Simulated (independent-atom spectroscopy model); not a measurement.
## Simulated characterisation of EuZn₂As₂

Density 6.612 g/cm³ (from a DFT-relaxed cell); formula mass 433 g/mol; mass fractions Eu 35.1 %, Zn 30.2 %, As 34.6 %.

**Photoelectron survey.** Peak areas are calculated for a homogeneous solid (computed cross sections, dipole angular factors, TPP-2M paths, tabulated binding energies of the elements, no chemical shifts). The TPP-2M gap parameter is set to 0, which shortens the paths if the solid is an insulator. At this photon energy non-dipole terms are ignored and TPP-2M is extrapolated. Listed are full shells bound by more than 14 eV, with kinetic energy above 150 eV and area above 1 % of the strongest (a doublet is listed only if both partners pass the cuts on binding and kinetic energy, and then whole if its stronger partner passes 1 %); Auger lines and the 2s levels of N, O and F are left out, and shallow levels are bands in real solids.

Conditions: photon energy 2984.3 eV, 60° between source and analyser.

```tsv
binding energy (eV)	assignment	relative intensity
22.0	Eu 5p	4.1
32.0	Eu 5s	1.6
41.7	As 3d	5.6
88.6	Zn 3p3/2	11.5
91.4	Zn 3p1/2	6.1
127.7	Eu 4d5/2	18.3
133.0	Eu 4d3/2	13.1
139.8	Zn 3s	10.3
141.2	As 3p3/2	17.7
146.2	As 3p1/2	9.4
204.7	As 3s	13.3
257.0	Eu 4p3/2	18.8
284.0	Eu 4p1/2	9.6
360.0	Eu 4s	8.1
1021.8	Zn 2p3/2	75.4
1044.9	Zn 2p1/2	39.4
1127.5	Eu 3d5/2	82.0
1158.6	Eu 3d3/2	57.8
1196.2	Zn 2s	45.9
1323.6	As 2p3/2	100.0
1359.1	As 2p1/2	52.1
1481.0	Eu 3p3/2	53.1
1527.0	As 2s	47.6
1614.0	Eu 3p1/2	24.4
1800.0	Eu 3s	16.0
```

**Electron mean free paths.** Calculated: TPP-2M for λ, Dirac partial waves of free atoms for elastic scattering, and the effective attenuation length L = λ(1 − 0.738 ω), ω being the single-scattering albedo. The TPP-2M gap parameter is set to 0, which shortens the paths if the solid is an insulator. Both formulas are extrapolated above 2 keV.

TPP-2M valence count per formula unit: 42; free-electron plasmon energy 23.1 eV.

```tsv
energy (eV)	inelastic λ (nm)	elastic (nm)	transport (nm)	albedo	attenuation length (nm)
200	0.631	0.500	1.43	0.306	0.489
467	1.05	0.734	2.39	0.306	0.816
598	1.25	0.830	3.00	0.294	0.979
1000	1.82	1.09	5.22	0.259	1.47
1400	2.35	1.30	7.90	0.230	1.96
2000	3.11	1.59	12.5	0.199	2.66
3000	4.31	2.01	21.9	0.164	3.79
5000	6.56	2.73	45.9	0.125	5.95
```

**Photon attenuation.** Calculated by the mixture rule from the Elam, Ravel and Sieber tables (narrow beam).

| hν (keV) | μ/ρ (cm²/g) | half-value layer (mm) | photo (%) | coherent (%) | incoherent (%) |
| --- | --- | --- | --- | --- | --- |
| 40 | 6.329 | 0.166 | 92.2 | 5.9 | 1.8 |
| 79.4 | 2.577 | 0.407 | 90.6 | 4.8 | 4.7 |
| 100 | 1.425 | 0.735 | 86.0 | 5.8 | 8.3 |
| 150 | 0.5397 | 1.94 | 72.2 | 7.4 | 20.4 |
| 300 | 0.1580 | 6.64 | 35.5 | 6.9 | 57.6 |
| 303 | 0.1560 | 6.72 | 35.0 | 6.9 | 58.1 |
| 350 | 0.1314 | 7.98 | 28.2 | 6.2 | 65.6 |
| 356 | 0.1290 | 8.13 | 27.4 | 6.1 | 66.4 |
| 661.7 | 0.07689 | 13.6 | 9.8 | 3.1 | 87.1 |

**X-ray optical constants.** Calculated from Henke scattering factors for independent atoms, n = 1 − δ + iβ; rough below about 100 eV and near edges. The attenuation length counts photoabsorption alone, and no critical angle is given where β exceeds 0.3 δ.

```tsv
hν (eV)	δ	β	attenuation length (μm)	critical angle (°)
392.4	4.638e-03	2.115e-03	0.119	–
524.9	2.763e-03	9.178e-04	0.205	–
929.7	7.756e-04	1.643e-04	0.646	2.26
2984.3	1.319e-04	2.343e-05	1.41	0.931
3430	9.992e-05	1.424e-05	2.02	0.810
3880	7.788e-05	9.142e-06	2.78	0.715
13100	6.873e-06	6.525e-07	11.5	0.212
13800	6.239e-06	5.398e-07	13.2	0.202
22162.9	2.455e-06	9.238e-08	48.2	0.127
```

The total electron density is 1.74 per Å³.
